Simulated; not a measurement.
Space group R-3m:H (No. 166). a = 4.372 Å, b = 4.372 Å, c = 13.815 Å, α = 90.00°, β = 90.00°, γ = 120.00°
```csv
atom,site,symmetry,x,y,z
Li,6c,3m,0.6667,0.3333,0.7370
Li,3a,-3m,0.0000,0.0000,0.0000
Ga,6c,3m,0.0000,0.0000,0.7993
```

Equation of state of this Li$_{3}$Ga$_{2}$ structure (not necessarily the ground state), with shape and atoms relaxed at each volume where symmetry leaves them free. It has no gap at any of these volumes. Method: DFT PBE, scalar-relativistic, plane waves, PAW.

Plane waves to 420 eV, a k mesh through Γ of 12×12×12 on the computed 5-atom cell and Gaussian smearing (0.10 eV); no spin polarisation.

| V (Å³/atom) | E − E(largest V) (meV/atom) | P (GPa) |
| --- | --- | --- |
| 13.418 | 17.00 | 6.31 |
| 13.876 | 1.86 | 4.35 |
| 14.333 | -8.07 | 2.67 |
| 14.791 | -13.56 | 1.23 |
| 15.248 | -15.25 | 0.00 |
| 15.705 | -13.69 | -1.05 |
| 16.163 | -9.37 | -1.94 |
| 16.773 | 0.00 | -2.93 |

Fit a third-order Birch–Murnaghan equation to E(V).

V0 = 15.25 Å³/atom, B0 = 38 GPa, B0' = 4.2.

Wall-clock times with 5 atoms in the input, where recorded: PBE fixed-volume relaxation (7 runs), 41 to 70 s each; PBE cell relaxation, 85 s. They ran on one thread of Arm Neoverse V2. This isn't a like-for-like benchmark. The hosts were shared, so the times are rough. The program was a development build.
